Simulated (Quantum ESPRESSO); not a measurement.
**ZrSiO4 (Zircon): equation of state with PBE**

ZrSiO4 (Zircon):

```
Zr Si O
1.0
    -3.30350    3.30350    2.99100
     3.30350   -3.30350    2.99100
     3.30350    3.30350   -2.99100
Zr Si O
2 2 8
Direct
  0.00000 0.00000 0.00000
  0.75000 0.25000 0.50000
  0.50000 0.50000 0.00000
  0.25000 0.75000 0.50000
  0.67970 0.49580 0.81610
  0.24580 0.92970 0.31610
  0.67970 0.86360 0.18390
  0.61360 0.92970 0.68390
  0.07030 0.38640 0.31610
  0.50420 0.32030 0.18390
  0.07030 0.75420 0.68390
  0.13640 0.32030 0.81610
```

| Property | Result |
| --- | --- |
| Program | Quantum ESPRESSO 7.5 |
| Task | equation of state |
| Functional | PBE |
| Potentials or basis | SSSP 1.3 efficiency PBE |
| Cutoff | 748 eV |
| Density cutoff | 5987 eV |
| k mesh | 6 × 6 × 6 |
| Occupations | fermi-dirac, width 0.05 eV |
| Spin | no spin polarisation |
| Mixing beta | 0.5 |
| Most SCF iterations | 120 |
| SCF threshold | 2.4e-09 Ry |

The equilibrium volume is 11.20 Å³/atom, the bulk modulus at fixed shape and positions is 225 GPa and the pressure derivative of the bulk modulus is 4.2.

Energy against volume, from the lowest point:
| volume (Å³/atom) | energy (meV/atom) |
| --- | --- |
| 10.228 | 68.84 |
| 10.445 | 39.73 |
| 10.663 | 19.08 |
| 10.880 | 6.09 |
| 11.098 | 0.00 |
| 11.316 | 0.15 |
| 11.533 | 5.95 |

All runs of the series together: 21 min on 2 threads of Arm Neoverse V1, with other jobs on the host.

Caveat: the cell was scaled at fixed shape and fractional positions, which overstates the stiffness of a crystal with free parameters, most of all of layers and chains.
